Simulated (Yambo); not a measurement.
## WO3 in Yambo: convergence with bands in self energy

WO3:

```xyz
4
Lattice="3.8062 0.0000 0.0000 0.0000 3.8062 0.0000 0.0000 0.0000 3.8062" Properties=species:S:1:pos:R:3 pbc="T T T"
W     0.0000    0.0000    0.0000
O     1.9031    0.0000    0.0000
O     0.0000    1.9031    0.0000
O     0.0000    0.0000    1.9031
```

The cell comes from a database or a generator and needn't be the stable form of this composition.

```yaml
Program: Yambo 5.3.0
Task: G0W0 quasiparticle levels
Functional: PBEsol
Potentials_or_basis: PseudoDojo 0.4.1 SR PBEsol standard
Cutoff: 1143 eV
Density_cutoff: 4572 eV
k_mesh: 4 × 4 × 4
Occupations: fixed
Spin: no spin polarisation
k_mesh_of_the_self-consistent_run: 8 × 8 × 8
Random_integration_of_the_Coulomb_term: yes
Direction_of_the_field_or_of_q_to_0: x + y + z
Broadening: 0.1 eV
States_corrected: Γ and the k points of the band edges
Frequency_dependence_of_W: plasmon pole
Terminator_of_the_band_sum_in_the_self-energy: none
Quasiparticle_equation: linearised (Newton)
Imaginary_frequency_of_the_plasmon-pole_fit: 27.2114 eV
Bands_in_the_response: 136
Bands_in_the_self-energy: 36
Cutoff_of_the_response_matrix: 12 Ry
Cutoff_of_exchange_and_Vxc: 84 Ry
Bands_corrected_first_last: "[14, 17]"
```

These are the settings of the first run; the series varies bands in self energy, with any setting tied to it.

| bands in self energy | quasiparticle gap at the points computed (eV) |
| --- | --- |
| 36 | 1.503 |
| 56 | 1.440 |
| 136 | 1.388 |

Not settled before the last step: the quasiparticle gap at the points computed (to 0.05 eV). The tightest run that finished is the yardstick and may itself not be fully converged.

Caveat, for the tightest run too: this version prints the column dSc/dw multiplied by 27.2; spin-orbit coupling is left out, which moves the levels of the heavy elements.

Time and hardware: 3 timed runs behind this (inputs of 4 atoms) took 67 s to 3.7 min of wall time each, on one thread of Intel Xeon Platinum 8259CL (Skylake/Cascade Lake). The hosts were shared, so the times are rough. The ground-state runs before Yambo's aren't counted.
